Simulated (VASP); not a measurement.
# Assorted systems: band gap with a hybrid functional

B3LYP, VASP 6.6.1. ENCUT (eV): 450. Cutoff, mesh and other numerical settings are chosen for each system.

| System | Space group | Gap, path and mesh (eV) | Direct gap, path and mesh (eV) | Gap on the mesh (eV) | Direct gap at Γ (eV) |
|---|---|---|---|---|---|
| BN | F-43m | 6.53 | 10.89 | 6.53 | 10.89 |
| BaO | Fm-3m | 3.62 | 3.62 | 3.62 | 5.93 |
| AlP | F-43m | 2.94 | 4.74 | 2.94 | 4.74 |
| CdS | P6_3mc | 2.52 | 2.52 | 2.52 | 2.52 |
| GaAs | F-43m | 1.57 | 1.57 | 1.57 | 1.57 |
| PbSe | Fm-3m | 1.16 | 1.16 | 1.16 | 7.95 |
| CdTe | F-43m | 1.91 | 1.91 | 1.91 | 1.91 |

Limits: Spin-orbit coupling is left out, which matters most with heavy elements; noted for CdS: unscreened exchange converges slowly with the k mesh, and this mesh is modest.

## Input for AlP (F-43m)

INCAR.step1:
```
PREC = Accurate ; ENCUT = 450
EDIFF = 1E-5 ; ISMEAR = 0
SIGMA = 0.02 ; LREAL = F
LASPH = T ; GGA_COMPAT = F
ALGO = Normal ; NELM = 150
ISIF = 2 ; LWAVE = T
LCHARG = F ; GGA = PE
NBANDS = 11 ; KPAR = 4
```

INCAR.step2:
```
PREC = Accurate ; ENCUT = 450
EDIFF = 1E-6 ; ISMEAR = 0
SIGMA = 0.02 ; LREAL = F
LASPH = T ; GGA_COMPAT = F
ALGO = Normal ; NELM = 150
ISIF = 2 ; LWAVE = F
LCHARG = F ; ISTART = 1
GGA = B3 ; LHFCALC = T
AEXX = 0.2 ; AGGAX = 0.72
AGGAC = 0.81 ; ALDAC = 0.19
NBANDS = 11 ; PRECFOCK = Fast
HFRCUT = -1 ; KPAR = 4
```

KPOINTS:
```
k-points
0
Gamma
  6 6 6
```

KPOINTS_OPT:
```
path GXWKGLUWLK,UX
6
line-mode
reciprocal
 0.0000000000  0.0000000000  0.0000000000  G
 0.5000000000  0.0000000000  0.5000000000  X

 0.5000000000  0.0000000000  0.5000000000  X
 0.5000000000  0.2500000000  0.7500000000  W

 0.5000000000  0.2500000000  0.7500000000  W
 0.3750000000  0.3750000000  0.7500000000  K

 0.3750000000  0.3750000000  0.7500000000  K
 0.0000000000  0.0000000000  0.0000000000  G

 0.0000000000  0.0000000000  0.0000000000  G
[... 6 lines left out ...]
 0.5000000000  0.2500000000  0.7500000000  W

 0.5000000000  0.2500000000  0.7500000000  W
 0.5000000000  0.5000000000  0.5000000000  L

 0.5000000000  0.5000000000  0.5000000000  L
 0.3750000000  0.3750000000  0.7500000000  K

 0.6250000000  0.2500000000  0.6250000000  U
 0.5000000000  0.0000000000  0.5000000000  X
```

POSCAR:
```
AlP
1.0
    0.0000000000      2.7255000000      2.7255000000
    2.7255000000      0.0000000000      2.7255000000
    2.7255000000      2.7255000000      0.0000000000
P Al
1 1
Direct
    0.7500000000      0.7500000000      0.7500000000
    0.0000000000      0.0000000000      0.0000000000
```

Commands (each step's output is kept before the next begins):
```
cat potpaw_PBE.64/P/POTCAR potpaw_PBE.64/Al/POTCAR > POTCAR
cp INCAR.step1 INCAR
mpirun -np 4 vasp_std > vasp.out
cp INCAR.step2 INCAR
mpirun -np 4 vasp_std > vasp.out
```

Run times: 7 timed runs behind this (inputs of 2 to 4 atoms) took 2.3 to 24 min of wall time each (median 8.8 min), on 4 MPI ranks of various AMD EPYC and Intel Xeon processors. The hosts were shared with other jobs.
